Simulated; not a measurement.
What hybrid functionals make of LaSF

```cif
data_structure
_symmetry_space_group_name_H-M 'P4/nmm:1'
_symmetry_Int_Tables_number 129
_cell_length_a 4.0375
_cell_length_b 4.0375
_cell_length_c 6.9776
_cell_angle_alpha 90.000
_cell_angle_beta 90.000
_cell_angle_gamma 90.000
_cell_volume 113.75
loop_
_atom_site_label
_atom_site_type_symbol
_atom_site_symmetry_multiplicity
_atom_site_Wyckoff_symbol
_atom_site_fract_x
_atom_site_fract_y
_atom_site_fract_z
_atom_site_occupancy
La1 La 2 c 0.50000 0.00000 0.23179 1
S1 S 2 c 0.50000 0.00000 0.64944 1
F1 F 2 a 0.00000 0.00000 0.00000 1
```

All runs: unnamed code, plane waves and PAW, scalar-relativistic (no spin–orbit coupling), 4×4×2 k-mesh, Gaussian smearing of 0.05 eV, no spin polarisation. Semilocal reference PBE: gap 1.45 eV, pressure 1.6 GPa. The hybrids carry no U.

Task: What gap and pressure does r2SCANh give at this geometry?

Result: Gap 2.44 eV, pressure 0.5 GPa.

Task: And the other functionals?

Result: 
| functional | gap | pressure (GPa) | cutoff (eV) | core-seconds |
| --- | --- | --- | --- | --- |
| HSE06-type hybrid with an exact-exchange fraction of 0.15 | 2.00 eV | 0.7 | 420 | 70 |
| wPBEh | 2.34 eV | 0.6 | 420 | 84 |
| r2SCANh | 2.44 eV | 0.5 | 500 | 110 |
| PBE0-type hybrid with an exact-exchange fraction taken as 1/ε∞ | 2.59 eV | 0.6 | 420 | 130 |
| HSE06-type hybrid with an exact-exchange fraction of 0.5 | 3.28 eV | -1.0 | 420 | 95 |

In the PBE0 form, going from an exact-exchange fraction of 0.00 to 0.18 opens the gap by 1.14 eV, or 0.64 eV for each tenth. The dielectric-dependent PBE0 form takes the fraction 0.177 = 1/ε∞, that is ε∞ = 5.7. On shared hosts the hybrid runs at the reference's cutoff took roughly 13 to 26 times the core time of the semilocal one on the same mesh, with some more bands.

Caveats: core times come from shared hosts and scatter; gaps are read on a coarse mesh; stress loosely converged.

Hardware used for the timed runs behind this: 8 threads of Arm Neoverse V1. The machines were shared with other jobs. The program was a development build.
